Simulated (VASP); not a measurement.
Here is a VASP 6.6.1 calculation.

The input INCAR:

```
PREC = Accurate
ENCUT = 520
EDIFF = 1E-6
ISMEAR = 1
SIGMA = 0.1
LREAL = F
LASPH = T
NELM = 100
ALGO = Fast
ISIF = 2
LWAVE = F
LCHARG = F
GGA = PS
ICORELEVEL = 1
KPAR = 4
```

File KPOINTS:

```
regular mesh
0
Gamma
  5 5 4
```

POSCAR

```
ZrAs2
1.0
    6.8010000000      3.6890000000      0.0000000000
   -6.8010000000      3.6890000000      0.0000000000
    0.0000000000      0.0000000000      9.0270000000
Zr As
8 16
Direct
    0.7625000000      0.9875000000      0.8410000000
    0.2625000000      0.4875000000      0.8410000000
    0.2375000000      0.0125000000      0.1590000000
    0.7375000000      0.5125000000      0.1590000000
    0.4875000000      0.7625000000      0.3410000000
    0.9875000000      0.2625000000      0.3410000000
    0.5125000000      0.2375000000      0.6590000000
    0.0125000000      0.7375000000      0.6590000000
    0.8345000000      0.9155000000      0.1480000000
    0.3345000000      0.4155000000      0.1480000000
    0.1655000000      0.0845000000      0.8520000000
    0.6655000000      0.5845000000      0.8520000000
    0.4155000000      0.8345000000      0.6480000000
    0.9155000000      0.3345000000      0.6480000000
    0.5845000000      0.1655000000      0.3520000000
    0.0845000000      0.6655000000      0.3520000000
    0.8140000000      0.9360000000      0.5410000000
    0.3140000000      0.4360000000      0.5410000000
    0.1860000000      0.0640000000      0.4590000000
    0.6860000000      0.5640000000      0.4590000000
    0.4360000000      0.8140000000      0.0410000000
    0.9360000000      0.3140000000      0.0410000000
    0.5640000000      0.1860000000      0.9590000000
    0.0640000000      0.6860000000      0.9590000000
```

Potentials or basis: VASP PAW PBE potentials, release 64 (Zr_sv, As).

Run with:

```console
$ cat potpaw_PBE.64/Zr_sv/POTCAR potpaw_PBE.64/As/POTCAR > POTCAR
$ mpirun -np 4 vasp_std > vasp.out
```

Task: Estimate the largest force.

Result: 0.419 eV/Å.

Task: Predict the band gap on the k mesh.

Result: None (metal or under the smearing width).

Task: Predict the pressure.

Result: -1.3 GPa.

Core levels (eV, on the scale of the bands):
```csv
atom,levels
1 Zr,"1s -17808.8, 2s -2456.0, 2p -2188.5, 3s -391.2, 3p -304.1, 3d -161.2"
2 Zr,"1s -17808.8, 2s -2456.0, 2p -2188.5, 3s -391.2, 3p -304.1, 3d -161.2"
3 Zr,"1s -17808.8, 2s -2456.0, 2p -2188.5, 3s -391.2, 3p -304.1, 3d -161.2"
4 Zr,"1s -17808.8, 2s -2456.0, 2p -2188.5, 3s -391.2, 3p -304.1, 3d -161.2"
5 Zr,"1s -17808.8, 2s -2456.0, 2p -2188.5, 3s -391.2, 3p -304.1, 3d -161.2"
6 Zr,"1s -17808.8, 2s -2456.0, 2p -2188.5, 3s -391.2, 3p -304.1, 3d -161.2"
```

Caveat: the PAW data sets were made with another functional, which shifts forces and pressure a little.

Run time: the VASP run behind this (24 atoms in its input) took 14 min of wall time on 4 MPI ranks of Intel Xeon 6975P-C (Granite Rapids). The host was shared with other jobs.
